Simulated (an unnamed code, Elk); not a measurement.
**NbRh by two all-electron programs**

```
CELL_PARAMETERS angstrom
2.84200 0.00000 0.00000
0.00000 2.84200 0.00000
0.00000 0.00000 3.80900
ATOMIC_POSITIONS crystal
Nb 0.00000 0.00000 0.00000
Rh 0.50000 0.50000 0.50000
```

Atom numbers follow the list: Nb1, Rh2.

The cell comes from COD entry 2310202, which wasn't checked; take it as a given geometry.

Levels of theory: DFT, PBE, all-electron LAPW, scalar-relativistic (unnamed code); DFT, PBE, all-electron APW+lo, Dirac cores, scalar-relativistic bands (Elk 11.2.3 with local patches).

For LAPW: a Γ-centred 14×14×11 k mesh, Fermi–Dirac smearing of 0.05 eV, basis error target 1 meV/atom, no spin polarisation. Elk uses a Γ-centred 10×10×8 k mesh, Fermi–Dirac smearing of 0.0272 eV, R·Kmax = 8 on the mean sphere radius, lmax = 10.

Levels are in eV from the Fermi level of each run, named by the unnamed code's filling and matched by band index.

```csv
quantity,unnamed code,Elk,difference
"third level below zero at R (0.000, 0.500, 0.500)",-2.409,-2.415,-0.006
"highest filled level at R (0.000, 0.500, 0.500)",-0.420,-0.436,-0.016
"lowest empty level at R (0.000, 0.500, 0.500)",1.014,1.018,+0.004
"third empty level at R (0.000, 0.500, 0.500)",1.624,1.605,-0.019
"third level below zero at A (0.500, 0.500, 0.500)",-1.933,-1.947,-0.014
"highest filled level at A (0.500, 0.500, 0.500)",-1.312,-1.316,-0.004
"lowest empty level at A (0.500, 0.500, 0.500)",0.547,0.559,+0.012
"third empty level at A (0.500, 0.500, 0.500)",6.006,5.993,-0.013
"third level below zero at M (0.500, 0.500, 0.000)",-5.383,-5.387,-0.004
"highest filled level at M (0.500, 0.500, 0.000)",-4.924,-4.934,-0.010
"lowest empty level at M (0.500, 0.500, 0.000)",0.541,0.556,+0.015
"third empty level at M (0.500, 0.500, 0.000)",3.389,3.392,+0.003
```

Question: How closely do the listed levels (all under 8 eV) agree, and where least?

Answer: On average within 10 meV; the largest difference is 19 meV, for the third empty level at R (0.000, 0.500, 0.500). Mesh, smearing or basis can differ between the runs, so the differences give a measure of numerical error and don't rank the programs.

Wall-clock times with 2 atoms in the input: unnamed code, 81 s on one thread of Arm Neoverse V1. The times give a sense of scale. Some hosts were shared, so the times are rough. The unnamed code was a development build.
